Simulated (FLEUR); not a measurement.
# NiO2 (P-3m1) in FLEUR: single point with PBE

Aim: the single point of NiO2 with PBE.

Program: FLEUR MaX-R8.1 (later development tree). These are calculated values, not measurements. Logs are shortened: lines on timing, memory, paths and dates and some standing lists are left out, and cuts for length are marked.

## 1. Starting point

Symmetry: P-3m1, No. 164, trigonal system. Conventional cell: a = 2.799 Å, b = 2.799 Å, c = 4.618 Å, α = 90.00°, β = 90.00°, γ = 120.00°. Around Ni (site symmetry -3m) lie 6 O at 1.88 Å. O (site symmetry 3m) is surrounded by 3 Ni at 1.88 Å.

The cell comes from a database or a generator and needn't be the stable form of this composition.

## 2. Single point, PBE, collinear spin, ferromagnetic start

inp.xml reads:

```xml
<?xml version="1.0" encoding="UTF-8" standalone="no"?>
<fleurInput fleurInputVersion="0.39">
   <comment>
      NiO2                                                                                                
   </comment>
   <calculationSetup>
      <cutoffs Kmax="5.44" Gmax="16.9" GmaxXC="16.9" numbands="0"/>
      <scfLoop itmax="60" minDistance="0.00001" maxIterBroyd="15" imix="Anderson" alpha="0.05" precondParam="0.0" spinf="2.0" sdNocoIR="T"/>
      <coreElectrons ctail="T" frcor="F" kcrel="0" coretail_lmax="0"/>
      <xcFunctional name="pbe" relativisticCorrections="F"/>
      <magnetism jspins="2"/>
      <soc l_soc="F" theta="0.0" phi="0.0" spav="F"/>
      <expertModes spex="0" secvar="F"/>
      <geometryOptimization l_f="T" forcealpha="1.0" forcemix="BFGS" epsdisp="0.0005" epsforce="0.0002"/>
      <ldaU l_linMix="F" mixParam="0.05" spinf="1.0"/>
   </calculationSetup>
   <cell>
      <bzIntegration valenceElectrons="30.0" mode="hist" fermiSmearingEnergy="0.00183747">
         <kPointListSelection listName="default-1"/>
         <!-- k-points included here -->
         <xi:include xmlns:xi="http://www.w3.org/2001/XInclude" href="kpts.xml"> </xi:include>
      </bzIntegration>
      <!-- symmetry operations included here -->
      <xi:include xmlns:xi="http://www.w3.org/2001/XInclude" href="sym.xml"> </xi:include>
      <bulkLattice scale="1.0">
         <bravaisMatrix>
            <row-1>    5.2889312073472103     0.0000000000000000     0.0000000000000000</row-1>
            <row-2>   -2.6444656036736052     4.5803487845421227     0.0000000000000000</row-2>
            <row-3>    0.0000000000000000     0.0000000000000000     8.7272711386348156</row-3>
         </bravaisMatrix>
      </bulkLattice>
   </cell>
   <atomSpecies>
      <species name="Nickel (Ni2.500" element="Ni" atomicNumber="28">
         <mtSphere radius="1.8" gridPoints="615" logIncrement="0.02"/>
         <atomicCutoffs lmax="8" lnonsphr="6"/>
         <electronConfig flipSpins="F">
            <coreConfig>(1s1/2) (2s1/2) (2p1/2) (2p3/2)</coreConfig>
            <valenceConfig>(3s1/2) (3p1/2) (3p3/2) (4s1/2) (3d3/2) (3d5/2)</valenceConfig>
            <stateOccupation state="(3d3/2)" spinUp="2.0" spinDown="1.2"/>
            <stateOccupation state="(3d5/2)" spinUp="3.0" spinDown="1.8"/>
         </electronConfig>
         <energyParameters s="4" p="4" d="3" f="4"/>
         <lo type="SCLO" l="0" n="3" eDeriv="0"/>
         <lo type="SCLO" l="1" n="3" eDeriv="0"/>
         <lo type="SCLO" l="1" n="3" eDeriv="1"/>
         <lo type="SCLO" l="2" n="3" eDeriv="2"/>
         <lo type="SCLO" l="3" n="4" eDeriv="2"/>
      </species>
      <species name="Oxygen (O)" element="O" atomicNumber="8">
         <mtSphere radius="1.38" gridPoints="471" logIncrement="0.022"/>
         <atomicCutoffs lmax="8" lnonsphr="6"/>
         <electronConfig flipSpins="F">
            <coreConfig>(1s1/2)</coreConfig>
            <valenceConfig>(2s1/2) (2p1/2) (2p3/2)</valenceConfig>
            <stateOccupation state="(2p1/2)" spinUp="0.666667" spinDown="0.666667"/>
            <stateOccupation state="(2p3/2)" spinUp="1.333333" spinDown="1.333333"/>
         </electronConfig>
         <energyParameters s="2" p="2" d="3" f="4"/>
         <lo type="SCLO" l="0" n="2" eDeriv="2"/>
         <lo type="SCLO" l="1" n="2" eDeriv="2"/>
         <lo type="SCLO" l="2" n="3" eDeriv="2"/>
      </species>
   </atomSpecies>
   <atomGroups>
      <atomGroup species="Nickel (Ni2.500">
         <relPos label="                   1">.0000000000 .0000000000 1.000/2.000</relPos>
         <force calculate="T" relaxXYZ="TTT"/>
      </atomGroup>
      <atomGroup species="Oxygen (O)">
         <relPos label="                   2">1.000/3.000 -1.000/3.000 .2939610000</relPos>
         <relPos label="                   3">-1.000/3.000 1.000/3.000 -.2939610000</relPos>
         <force calculate="T" relaxXYZ="TTT"/>
      </atomGroup>
   </atomGroups>
   <output dos="F" band="F" slice="F">
      <checks vchk="F" cdinf="F"/>
      <bandDOS minEnergy="-.5*Htr" maxEnergy="0.5*Htr" sigma="0.015" storeEVData="T"/>
      <vacuumDOS vacdos="F" integ="F" star="F" nstars="0" locx1="0.0" locy1="0.0" locx2="0.0" locy2="0.0" nstm="0" tworkf="0.0"/>
      <unfoldingBand unfoldBand="F" supercellX="1" supercellY="1" supercellZ="1"/>
      <plotting iplot="0" polar="F">
         <plot TwoD="T" vec1="  1.0  0.0  0.0" vec2="  0.0  1.0  0.0" vec3="  0.0  0.0  1.0" zero="  0.0  0.0  0.0" file="plot"/>
      </plotting>
      <chargeDensitySlicing numkpt="0" minEigenval="0.0" maxEigenval="0.0" nnne="0" pallst="F"/>
      <specialOutput eonly="F"/>
      <moessbauerParams electricFieldGradient="T" isomerShift="T" coreHyperfine="T" valenceHyperfine="T"/>
      <magneticCircularDichroism mcd="F" energyLo="-10.0" energyUp="0.0"/>
   </output>
  <!-- We include the file relax.xml here to enable relaxations (see documentation) -->
  <xi:include xmlns:xi="http://www.w3.org/2001/XInclude" href="relax.xml"> <xi:fallback/> </xi:include>
</fleurInput>
```

crystal.txt reads:

```
NiO2
&input cartesian=F /
2.7987818650  0.0000000000  0.0000000000
-1.3993909325  2.4238161948  0.0000000000
0.0000000000  0.0000000000  4.6182730000
1.8897261246
1.0 1.0 1.0

3
28 0.0000000000  0.0000000000  0.5000000000 : 2.500
8 0.3333333333  0.6666666667  0.2939610000
8 0.6666666667  0.3333333333  0.7060390000

&kpt div1=11 div2=11 div3=6 gamma=T /
```

Potentials or basis: all-electron, FLAPW.

Command:

```bash
> inpgen -f crystal.txt -profile fastHighL
> # inp.xml edited to the form shown
> fleur_MPI
```

The program printed:

```text
Welcome to FLEUR        (www.flapw.de)
      MaX-Release 8.1          (www.max-centre.eu)

 ========== k-point set info ==========
 Selected k-point list: default-1
 k-point list type: mesh
 11 x 11 x 6
 Number of k points: 84

 ------------Calculation Setup---------------------------
 Number of MPI-tasks      :            1
 Number of PE/node        :            1
 Number of OMP-threads    :            1
 Most efficient MPI parallelization for:
           1           2           3           4           6           7          12          14          21          28          42          84
 Additional eigenvalue parallelization possible
 Number of basis functions:          697
 Approximate size of matrices (H+S) per k-point:         0.007 GB
 --------------------------------------------------------
 Iteration:     1   Distance:      47.34317501 me/bohr^3
 Iteration:     2   Distance:      38.23022235 me/bohr^3
 Iteration:     3   Distance:      35.56271282 me/bohr^3
 Iteration:     4   Distance:      26.18165451 me/bohr^3
 Iteration:     5   Distance:      13.74734022 me/bohr^3
 Iteration:     6   Distance:      10.85192686 me/bohr^3
 Iteration:     7   Distance:       4.47871309 me/bohr^3
 Iteration:     8   Distance:       3.92122840 me/bohr^3
 Iteration:     9   Distance:       1.37311239 me/bohr^3
 Iteration:    10   Distance:       1.13367188 me/bohr^3
[... 7 lines left out ...]
 Iteration:    18   Distance:       0.01004646 me/bohr^3
 Iteration:    19   Distance:       0.00270805 me/bohr^3
 Iteration:    20   Distance:       0.00120328 me/bohr^3
 Iteration:    21   Distance:       0.00144229 me/bohr^3
 Iteration:    22   Distance:       0.00021186 me/bohr^3
 Iteration:    23   Distance:       0.00013350 me/bohr^3
 Iteration:    24   Distance:       0.00007017 me/bohr^3
 Iteration:    25   Distance:       0.00002557 me/bohr^3
 Iteration:    26   Distance:       0.00002224 me/bohr^3
 Iteration:    27   Distance:       0.00000885 me/bohr^3
 Reset of history

 ********************************************************************
 Run finished successfully
 Stop message:
   Structural relaxation: new displacements generated
 ********************************************************************
```

It took 11 min on 1 thread of Arm Neoverse V2, shared host; peak memory 0.09 GiB.

Results:

```yaml
Free_energy: -45477.8772 eV
Largest_force: 0.029 eV/Å
Band_gap_on_the_k_mesh: 0.96 eV, indirect (least direct gap 1.22 eV)
Net_moment: 0.00 μB per cell
Valence_electrons_inside_the_program's_atomic_spheres: Ni 15.72; O 4.36 (radii Ni 1.8, O 1.38 bohr)
```

Forces on the atoms (eV/Å):
```
Ni   0.000  0.000  0.000
O    0.000  0.000  0.029
O    0.000  0.000 -0.029
```

Levels at points of the mesh, in eV from the valence-band top:
Spin up:
| k point | band 11 | band 12 | band 13 | band 14 | band 15 | band 16 | band 17 | band 18 | band 19 | band 20 |
| --- | --- | --- | --- | --- | --- | --- | --- | --- | --- | --- |
| (0.00, 0.00, 0.00) | -2.10 | -1.04 | -1.04 | -0.72 | -0.42 | 2.24 | 2.24 | 7.72 | 11.13 | 14.96 |
| (0.00, 0.00, 0.50) | -2.11 | -2.00 | -1.08 | -1.08 | -0.11 | 2.28 | 2.28 | 9.82 | 9.97 | 14.23 |
Spin down:
| k point | band 11 | band 12 | band 13 | band 14 | band 15 | band 16 | band 17 | band 18 | band 19 | band 20 |
| --- | --- | --- | --- | --- | --- | --- | --- | --- | --- | --- |
| (0.00, 0.00, 0.00) | -2.10 | -1.04 | -1.04 | -0.72 | -0.42 | 2.24 | 2.24 | 7.72 | 11.13 | 14.96 |
| (0.00, 0.00, 0.50) | -2.11 | -2.00 | -1.08 | -1.08 | -0.11 | 2.28 | 2.28 | 9.82 | 9.97 | 14.23 |

Core levels (eV from the Fermi level):
```csv
atom,levels
1 Ni,"1s1/2 -8203.5, 2s1/2 -974.8, 2p1/2 -849.4, 2p3/2 -831.9"
2 O,1s1/2 -505.7
3 O,1s1/2 -505.7
```

Caveat: the starting moments collapsed, and a magnetic state may lie lower; an odd mesh through Γ misses points on the zone boundary, where band edges often lie.
